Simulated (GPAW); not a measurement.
Crystal: CsBr.

```
Cs Br
1.0
     0.00000    3.66104    3.66104
     3.66104    0.00000    3.66104
     3.66104    3.66104    0.00000
Cs Br
1 1
Cartesian
  0.0000 0.0000 0.0000
  3.6610 3.6610 3.6610
```

The cell comes from a database or a generator and needn't be the stable form of this composition.

| Quantity | Value |
| --- | --- |
| Program | GPAW 26.7.0 |
| Task | single point |
| Functional | PBE |
| Potentials or basis | GPAW PAW data sets (gpaw-data 1.2.1) |
| Cutoff | 600 eV |
| Basis | pw |
| k mesh | 6 × 6 × 6 |
| Occupations | fermi-dirac, width 0.05 eV |
| Spin | no spin polarisation |

On this cell: pressure 0.3 GPa; largest force zero by symmetry; band gap on the k mesh 4.34 eV, direct.

The same run follows on a disturbed copy (atoms moved at random, drawn with an rms of 0.05 Å):

```
CELL_PARAMETERS angstrom
0.00000 3.66104 3.66104
3.66104 0.00000 3.66104
3.66104 3.66104 0.00000
ATOMIC_POSITIONS crystal
Cs 0.99649 0.00146 0.00411
Br 0.50050 0.49809 0.49898
```

Q: What changes?

A: The energy moves by +0.2 meV/atom; pressure 0.3 GPa; largest force 0.028 eV/Å; band gap on the k mesh 4.34 eV, direct.

Forces in eV/Å, atoms in the order of the input:
```
Cs  -0.027 -0.004  0.002
Br   0.027  0.004 -0.002
```

Caveats: spin-orbit coupling is left out, which moves the levels of the heavy elements.

Cost: of two timed runs behind this (PBE single point; inputs of 2 atoms), the shorter took 18 s of wall time and the longer 1.7 min, on one thread of Arm Neoverse V1. The hosts were shared, so the times are rough.
